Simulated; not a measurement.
## Relaxing TeRh

These are results of an electronic-structure code, DFT PBE, scalar-relativistic, plane waves, PAW, not measurements.

The start is a database structure of TeRh, space group P6_3/mmc (No. 194).

Input of the last, converged step (default PAW datasets):

```yaml
crystal:
  lattice:
    - [4.0430196862, 0.0, 0.0]
    - [-2.0215098431, 3.5013577562, 0.0]
    - [0.0, 0.0, 5.7444955353]
  atoms:
    - { symbol: Te, position: [0.3333333333, 0.6666666667, 0.25] }
    - { symbol: Te, position: [0.6666666667, 0.3333333333, 0.75] }
    - { symbol: Rh, position: [0.0, 0.0, 0.0] }
    - { symbol: Rh, position: [0.0, 0.0, 0.5] }
basis:
  ecutwfc: 420
kpoints:
  mp_grid: { grid: [12, 12, 8] }
hamiltonian:
  xc: pbe
scf:
  occupations: { method: gaussian, width: 0.1 }
output:
  forces: true
  stress: true
  eigenvalues: true
  write_density: true
  write_potential: true
  elf: true
  volumetric_format: npy
relax:
  adjacent_minimum: "off"
  f_tol: 0.01
  max_steps: 80
  cell: { stress_tol: 0.05 }
```

Launched as:

```bash
dft run input.yaml --threads 1 --pin off --max-ram 2560MiB --backend cpu --events-out ev --progress --plain --runs-dir out
```

It took 62 s on 1 thread of Arm Neoverse V2, on a shared host, peak memory 0.51 GiB.

End of the output:

```
SCF converged after 5 iterations
Free energy (F): -26766.872780 eV
Harris-Foulkes:  -26766.872780 eV  (|F-HF|=3.64e-12)
Internal energy: -26766.857214 eV  (E = F + TS)
E sigma→0 (E₀):  -26766.864997 eV
Entropy (-TS):   -0.015566 eV (-3.891 meV/atom)
Fermi energy:    15.790553 eV
--- Per-component energies (eV) ---
  E_band       = -709.042129
  E_kinetic    = 1515.941567
  E_local      = -5982.105275  (includes V_loc(G=0)·N_el)
  E_nonlocal   = 95.352279
  E_hartree    = 2869.738491
  E_xc         = -693.420078
  E_vxc        = -767.037081  (∫ρ·V_xc dr)
  E_paw        = -16504.045476  (= ΣΔE_a)
  E_vpaw       = -1310.672130  (= ΣTr[D̂ρ^β])
  E_aug_tail   = 0.001444  (compensation charges beyond the density's cutoff)
  E_ewald      = -8068.320166
  E_smearing   = -0.015566  (= −TS)
  E_closure    =  0.000000  (closes the sum)
  Σ components = -26766.872780   (vs F -26766.872780, Δ=0.00e0)
--- Forces (eV/Å), atoms counted from 1 ---
  atom   1  Te     0.00000000     0.00000000     0.00000000
  atom   2  Te     0.00000000     0.00000000     0.00000000
  atom   3  Rh     0.00000000     0.00000000     0.00000000
  atom   4  Rh     0.00000000     0.00000000     0.00000000
  max |Σ_I F_I| component: 1.16e-17 eV/Å
--- Stress (GPa, compression-positive) ---
       -0.009874       0.000000       0.000000
        0.000000      -0.009874       0.000000
        0.000000       0.000000      -0.040744
  P = ⅓ Tr σ = -0.0202 GPa (-0.202 kbar)
--- Relaxed structure (3 steps of the walk, 3 accepted, 1 SCFs on fresh bases) ---
  F+E_penalty+E_count = -26766.87278008 eV   max|allowed force component| = 2.891e-18 eV/Å   (the final SCF, on the basis selected at the relaxed cell)
  cell:  # Å, volume = 81.4048 Å³
    - [4.061739, 0.0, 0.0]
    - [-2.030870, 3.517569, 0.0]
    - [0.0, 0.0, 5.697641]
  atoms:
    - { symbol: Te, position: [0.333333, 0.666667, 0.25] }
    - { symbol: Te, position: [0.666667, 0.333333, 0.750000] }
    - { symbol: Rh, position: [0.000000, 0.000000, 0.000000] }
    - { symbol: Rh, position: [0.000000, 0.000000, 0.5] }
```

Total energies depend on the potentials used, so only differences within one code and one set of settings carry meaning.

The result has space group P6_3/mmc (No. 194). Te has 6 Rh at 2.74 Å; around Rh lie 6 Te at 2.74 Å and 2 Rh at 2.85 Å.

Against the elements it lies at -0.29 eV/atom. Energies over the elements count from the elements' standard structures at the same level, with no empirical corrections.

The k mesh leaves about 4 meV/atom of noise in metals. Spin–orbit coupling is left out.

A structure relaxed within its symmetry needn't be a true minimum.